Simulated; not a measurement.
Input, command and steps of a relaxation.

```yaml
crystal:
  lattice:
    - [-3.5813231787, 3.5813231787, 3.5813231787]
    - [3.5813231787, -3.5813231787, 3.5813231787]
    - [3.5813231787, 3.5813231787, -3.5813231787]
  atoms:
    - { symbol: Ti, position: [0.0, 0.5, 0.5] }
    - { symbol: Ti, position: [0.5, 0.0, 0.5] }
    - { symbol: Ti, position: [0.5, 0.5, 0.0] }
    - { symbol: Pb, position: [0.0, 0.0, 0.0] }
    - { symbol: Co, position: [0.5, 0.25, 0.25], spin: 0.53 }
    - { symbol: Co, position: [0.0, 0.75, 0.25], spin: 0.53 }
    - { symbol: Co, position: [0.0, 0.25, 0.75], spin: 0.53 }
    - { symbol: Co, position: [0.5, 0.75, 0.75], spin: 0.53 }
    - { symbol: Co, position: [0.25, 0.5, 0.25], spin: 0.53 }
    - { symbol: Co, position: [0.75, 0.0, 0.25], spin: 0.53 }
    - { symbol: Co, position: [0.75, 0.5, 0.75], spin: 0.53 }
    - { symbol: Co, position: [0.25, 0.0, 0.75], spin: 0.53 }
    - { symbol: Co, position: [0.25, 0.25, 0.5], spin: 0.53 }
    - { symbol: Co, position: [0.75, 0.75, 0.5], spin: 0.53 }
    - { symbol: Co, position: [0.75, 0.25, 0.0], spin: 0.53 }
    - { symbol: Co, position: [0.25, 0.75, 0.0], spin: 0.53 }
basis:
  ecutwfc: 420
kpoints:
  mp_grid: { grid: [8, 8, 8] }
hamiltonian:
  xc: pbesol
scf:
  occupations: { method: gaussian, width: 0.1 }
output:
  forces: true
  stress: true
  eigenvalues: true
  populations: true
magnetization:
  spin_polarized: true
relax:
  adjacent_minimum: "off"
  f_tol: 0.015
  max_steps: 60
  cell: { stress_tol: 0.15 }
```

```bash
dft run input.yaml --threads 2 --pin off --max-ram 5120MiB --backend cpu --events-out ev --progress --plain --runs-dir out
```

All numbers below come from DFT PBEsol, scalar-relativistic, plane waves, PAW.

Of 8 frames 8 are shown, positions in Å and forces in eV/Å; the SCF threshold varies from step to step. Steps run on the plane waves of an earlier cell, with a Pulay correction in the pressure. The basis is chosen afresh for the last frame, the zero of the energies, and at times for earlier ones too; energy and pressure can step there, also at an unchanged geometry. Where two frames share a geometry here, they differ by under 2 meV/atom and 0.3 GPa.

```xyz
16
Lattice="-3.5813 3.5813 3.5813 3.5813 -3.5813 3.5813 3.5813 3.5813 -3.5813" Properties=species:S:1:pos:R:3:forces:R:3 pbc="T T T" step=1 free_energy_over_end_meV_per_atom=27.24 pressure_GPa=-0.39
Ti    3.5813    0.0000    0.0000    0.0000    0.0000    0.0000
Ti    0.0000    3.5813    0.0000    0.0000    0.0000    0.0000
Ti    0.0000    0.0000    3.5813    0.0000    0.0000    0.0000
Pb    0.0000    0.0000    0.0000    0.0000    0.0000    0.0000
Co    0.0000    1.7907    1.7907    0.0000    0.6664    0.6664
Co    3.5813   -1.7907    1.7907    0.0000    0.6664   -0.6664
Co    3.5813    1.7907   -1.7907    0.0000   -0.6664    0.6664
Co    3.5813    1.7907    1.7907    0.0000   -0.6664   -0.6664
Co    1.7907    0.0000    1.7907    0.6664    0.0000    0.6664
Co   -1.7907    3.5813    1.7907    0.6664    0.0000   -0.6664
Co    1.7907    3.5813    1.7907   -0.6664    0.0000   -0.6664
Co    1.7907    3.5813   -1.7907   -0.6664    0.0000    0.6664
Co    1.7907    1.7907    0.0000    0.6664    0.6664    0.0000
Co    1.7907    1.7907    3.5813   -0.6664   -0.6664    0.0000
Co   -1.7907    1.7907    3.5813    0.6664   -0.6664    0.0000
Co    1.7907   -1.7907    3.5813   -0.6664    0.6664    0.0000
16
Lattice="-3.5798 3.5798 3.5798 3.5798 -3.5798 3.5798 3.5798 3.5798 -3.5798" Properties=species:S:1:pos:R:3:forces:R:3 pbc="T T T" step=2 free_energy_over_end_meV_per_atom=11.56 pressure_GPa=-0.23
Ti    3.5798    0.0000    0.0000    0.0000    0.0000    0.0000
Ti    0.0000    3.5798    0.0000    0.0000    0.0000    0.0000
Ti    0.0000    0.0000    3.5798    0.0000    0.0000    0.0000
Pb    0.0000    0.0000    0.0000    0.0000    0.0000    0.0000
Co    0.0000    1.8098    1.8098    0.0000    0.3846    0.3846
Co    3.5798   -1.7701    1.7701    0.0000    0.3846   -0.3846
Co    3.5798    1.7701   -1.7701    0.0000   -0.3846    0.3846
Co    3.5798    1.7701    1.7701    0.0000   -0.3846   -0.3846
Co    1.8098    0.0000    1.8098    0.3846    0.0000    0.3846
Co   -1.7701    3.5798    1.7701    0.3846    0.0000   -0.3846
Co    1.7701    3.5798    1.7701   -0.3846    0.0000   -0.3846
Co    1.7701    3.5798   -1.7701   -0.3846    0.0000    0.3846
Co    1.8098    1.8098    0.0000    0.3846    0.3846    0.0000
Co    1.7701    1.7701    3.5798   -0.3846   -0.3846    0.0000
Co   -1.7701    1.7701    3.5798    0.3846   -0.3846    0.0000
Co    1.7701   -1.7701    3.5798   -0.3846    0.3846    0.0000
16
Lattice="-3.5777 3.5777 3.5777 3.5777 -3.5777 3.5777 3.5777 3.5777 -3.5777" Properties=species:S:1:pos:R:3:forces:R:3 pbc="T T T" step=3 free_energy_over_end_meV_per_atom=3.37 pressure_GPa=1.05
Ti    3.5777    0.0000    0.0000    0.0000    0.0000    0.0000
Ti    0.0000    3.5777    0.0000    0.0000    0.0000    0.0000
Ti    0.0000    0.0000    3.5777    0.0000    0.0000    0.0000
Pb    0.0000    0.0000    0.0000    0.0000    0.0000    0.0000
Co    0.0000    1.8357    1.8357    0.0000    0.0239    0.0239
Co    3.5777   -1.7419    1.7419    0.0000    0.0239   -0.0239
Co    3.5777    1.7419   -1.7419    0.0000   -0.0239    0.0239
Co    3.5777    1.7419    1.7419    0.0000   -0.0239   -0.0239
Co    1.8357    0.0000    1.8357    0.0239    0.0000    0.0239
Co   -1.7419    3.5777    1.7419    0.0239    0.0000   -0.0239
Co    1.7419    3.5777    1.7419   -0.0239    0.0000   -0.0239
Co    1.7419    3.5777   -1.7419   -0.0239    0.0000    0.0239
Co    1.8357    1.8357    0.0000    0.0239    0.0239    0.0000
Co    1.7419    1.7419    3.5777   -0.0239   -0.0239    0.0000
Co   -1.7419    1.7419    3.5777    0.0239   -0.0239    0.0000
Co    1.7419   -1.7419    3.5777   -0.0239    0.0239    0.0000
16
Lattice="-3.5786 3.5786 3.5786 3.5786 -3.5786 3.5786 3.5786 3.5786 -3.5786" Properties=species:S:1:pos:R:3:forces:R:3 pbc="T T T" step=4 free_energy_over_end_meV_per_atom=3.29 pressure_GPa=0.99
Ti    3.5786    0.0000    0.0000    0.0000    0.0000    0.0000
Ti    0.0000    3.5786    0.0000    0.0000    0.0000    0.0000
Ti    0.0000    0.0000    3.5786    0.0000    0.0000    0.0000
Pb    0.0000    0.0000    0.0000    0.0000    0.0000    0.0000
Co    0.0000    1.8373    1.8373    0.0000    0.0119    0.0119
Co    3.5786   -1.7413    1.7413    0.0000    0.0119   -0.0119
Co    3.5786    1.7413   -1.7413    0.0000   -0.0119    0.0119
Co    3.5786    1.7413    1.7413    0.0000   -0.0119   -0.0119
Co    1.8373    0.0000    1.8373    0.0119    0.0000    0.0119
Co   -1.7413    3.5786    1.7413    0.0119    0.0000   -0.0119
Co    1.7413    3.5786    1.7413   -0.0119    0.0000   -0.0119
Co    1.7413    3.5786   -1.7413   -0.0119    0.0000    0.0119
Co    1.8373    1.8373    0.0000    0.0119    0.0119    0.0000
Co    1.7413    1.7413    3.5786   -0.0119   -0.0119    0.0000
Co   -1.7413    1.7413    3.5786    0.0119   -0.0119    0.0000
Co    1.7413   -1.7413    3.5786   -0.0119    0.0119    0.0000
16
Lattice="-3.5884 3.5884 3.5884 3.5884 -3.5884 3.5884 3.5884 3.5884 -3.5884" Properties=species:S:1:pos:R:3:forces:R:3 pbc="T T T" step=5 free_energy_over_end_meV_per_atom=0.95 pressure_GPa=2.21
Ti    3.5884    0.0000    0.0000    0.0000    0.0000    0.0000
Ti    0.0000    3.5884    0.0000    0.0000    0.0000    0.0000
Ti    0.0000    0.0000    3.5884    0.0000    0.0000    0.0000
Pb    0.0000    0.0000    0.0000    0.0000    0.0000    0.0000
Co    0.0000    1.8446    1.8446    0.0000   -0.0123   -0.0123
Co    3.5884   -1.7437    1.7437    0.0000   -0.0123    0.0123
Co    3.5884    1.7437   -1.7437    0.0000    0.0123   -0.0123
Co    3.5884    1.7437    1.7437    0.0000    0.0123    0.0123
Co    1.8446    0.0000    1.8446   -0.0123    0.0000   -0.0123
Co   -1.7437    3.5884    1.7437   -0.0123    0.0000    0.0123
Co    1.7437    3.5884    1.7437    0.0123    0.0000    0.0123
Co    1.7437    3.5884   -1.7437    0.0123    0.0000   -0.0123
Co    1.8446    1.8446    0.0000   -0.0123   -0.0123    0.0000
Co    1.7437    1.7437    3.5884    0.0123    0.0123    0.0000
Co   -1.7437    1.7437    3.5884   -0.0123    0.0123    0.0000
Co    1.7437   -1.7437    3.5884    0.0123   -0.0123    0.0000
16
Lattice="-3.6114 3.6114 3.6114 3.6114 -3.6114 3.6114 3.6114 3.6114 -3.6114" Properties=species:S:1:pos:R:3:forces:R:3 pbc="T T T" step=6 free_energy_over_end_meV_per_atom=0.79 pressure_GPa=-1.69
Ti    3.6114    0.0000    0.0000    0.0000    0.0000    0.0000
Ti    0.0000    3.6114    0.0000    0.0000    0.0000    0.0000
Ti    0.0000    0.0000    3.6114    0.0000    0.0000    0.0000
Pb    0.0000    0.0000    0.0000    0.0000    0.0000    0.0000
Co    0.0000    1.8562    1.8562    0.0000    0.0115    0.0115
Co    3.6114   -1.7551    1.7551    0.0000    0.0115   -0.0115
Co    3.6114    1.7551   -1.7551    0.0000   -0.0115    0.0115
Co    3.6114    1.7551    1.7551    0.0000   -0.0115   -0.0115
Co    1.8562    0.0000    1.8562    0.0115    0.0000    0.0115
Co   -1.7551    3.6114    1.7551    0.0115    0.0000   -0.0115
Co    1.7551    3.6114    1.7551   -0.0115    0.0000   -0.0115
Co    1.7551    3.6114   -1.7551   -0.0115    0.0000    0.0115
Co    1.8562    1.8562    0.0000    0.0115    0.0115    0.0000
Co    1.7551    1.7551    3.6114   -0.0115   -0.0115    0.0000
Co   -1.7551    1.7551    3.6114    0.0115   -0.0115    0.0000
Co    1.7551   -1.7551    3.6114   -0.0115    0.0115    0.0000
16
Lattice="-3.6019 3.6019 3.6019 3.6019 -3.6019 3.6019 3.6019 3.6019 -3.6019" Properties=species:S:1:pos:R:3:forces:R:3 pbc="T T T" step=7 free_energy_over_end_meV_per_atom=0.20 pressure_GPa=-0.08
Ti    3.6019    0.0000    0.0000    0.0000    0.0000    0.0000
Ti    0.0000    3.6019    0.0000    0.0000    0.0000    0.0000
Ti    0.0000    0.0000    3.6019    0.0000    0.0000    0.0000
Pb    0.0000    0.0000    0.0000    0.0000    0.0000    0.0000
Co    0.0000    1.8519    1.8519    0.0000   -0.0043   -0.0043
Co    3.6019   -1.7500    1.7500    0.0000   -0.0043    0.0043
Co    3.6019    1.7500   -1.7500    0.0000    0.0043   -0.0043
Co    3.6019    1.7500    1.7500    0.0000    0.0043    0.0043
Co    1.8519    0.0000    1.8519   -0.0043    0.0000   -0.0043
Co   -1.7500    3.6019    1.7500   -0.0043    0.0000    0.0043
Co    1.7500    3.6019    1.7500    0.0043    0.0000    0.0043
Co    1.7500    3.6019   -1.7500    0.0043    0.0000   -0.0043
Co    1.8519    1.8519    0.0000   -0.0043   -0.0043    0.0000
Co    1.7500    1.7500    3.6019    0.0043    0.0043    0.0000
Co   -1.7500    1.7500    3.6019   -0.0043    0.0043    0.0000
Co    1.7500   -1.7500    3.6019    0.0043   -0.0043    0.0000
16
Lattice="-3.6019 3.6019 3.6019 3.6019 -3.6019 3.6019 3.6019 3.6019 -3.6019" Properties=species:S:1:pos:R:3:forces:R:3 pbc="T T T" step=8 free_energy_over_end_meV_per_atom=0.00 pressure_GPa=-0.04
Ti    3.6019    0.0000    0.0000    0.0000    0.0000    0.0000
Ti    0.0000    3.6019    0.0000    0.0000    0.0000    0.0000
Ti    0.0000    0.0000    3.6019    0.0000    0.0000    0.0000
Pb    0.0000    0.0000    0.0000    0.0000    0.0000    0.0000
Co    0.0000    1.8519    1.8519    0.0000   -0.0044   -0.0044
Co    3.6019   -1.7500    1.7500    0.0000   -0.0044    0.0044
Co    3.6019    1.7500   -1.7500    0.0000    0.0044   -0.0044
Co    3.6019    1.7500    1.7500    0.0000    0.0044    0.0044
Co    1.8519    0.0000    1.8519   -0.0044    0.0000   -0.0044
Co   -1.7500    3.6019    1.7500   -0.0044    0.0000    0.0044
Co    1.7500    3.6019    1.7500    0.0044    0.0000    0.0044
Co    1.7500    3.6019   -1.7500    0.0044    0.0000   -0.0044
Co    1.8519    1.8519    0.0000   -0.0044   -0.0044    0.0000
Co    1.7500    1.7500    3.6019    0.0044    0.0044    0.0000
Co   -1.7500    1.7500    3.6019   -0.0044    0.0044    0.0000
Co    1.7500   -1.7500    3.6019    0.0044   -0.0044    0.0000
```

Time: 8.2 min on 2 threads of Intel(R) Xeon(R) 6975P-C (Granite Rapids), with other jobs on the host, peak memory 2.1 GiB.

Spin-orbit coupling is left out, which matters for the bands of heavy elements.